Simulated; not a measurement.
**RbH: electron density at the nuclei under pressure**

```yaml
crystal:
  lattice:
    - [0.00000, 3.00408, 3.00408]
    - [3.00408, 0.00000, 3.00408]
    - [3.00408, 3.00408, 0.00000]
  atoms:
    - { symbol: Rb, position: [0.50000, 0.50000, 0.50000] }
    - { symbol: H, position: [0.00000, 0.00000, 0.00000] }
```

Atoms are numbered in the order listed.

Structure from Materials Project entry mp-24721 (possibly hypothetical), not relaxed further.

Level of theory: DFT, r2SCAN, all-electron PAW with datasets made for the crystal, scalar-relativistic.

Settings: a Γ-centred 8×8×8 k mesh, Fermi–Dirac smearing of 0.03 eV, cutoff 200 eV (chosen by the program for this cell), no spin polarisation.

The contact density is the mean electron density over the nuclear volume; its changes follow the s electrons' response to bonding and compression. Changes below are taken from the unscaled cell, where it is 361488 e/Å³ at Rb1, 2.57978 e/Å³ at H2.

| V/V(cell) | P (GPa) | Δρ(0) Rb1 (e/Å³) | Δρ(0) H2 (e/Å³) |
| --- | --- | --- | --- |
| 0.9405 | 0.8 | ? | ? |
| 1.0000 | 0.0 | 0.00 | 0.00 |
| 1.0600 | -0.6 | ? | -0.03 |

**Question.** Fill in "Δρ(0) Rb1 (e/Å³)" for the row "1.0600".

**Answer.** -0.55.

**Question.** What belongs in the row "0.9405", column "Δρ(0) H2 (e/Å³)"?

**Answer.** 0.04.

**Question.** Fill in "Δρ(0) Rb1 (e/Å³)" for the row "0.9405".

**Answer.** 0.62.

The datasets are made afresh for each cell, so very small changes are uncertain.

Run times: 3 timed runs behind this (inputs of 2 atoms) took 4.4 to 7.7 s of wall time each, on one thread (processor not recorded). The program was a development build.
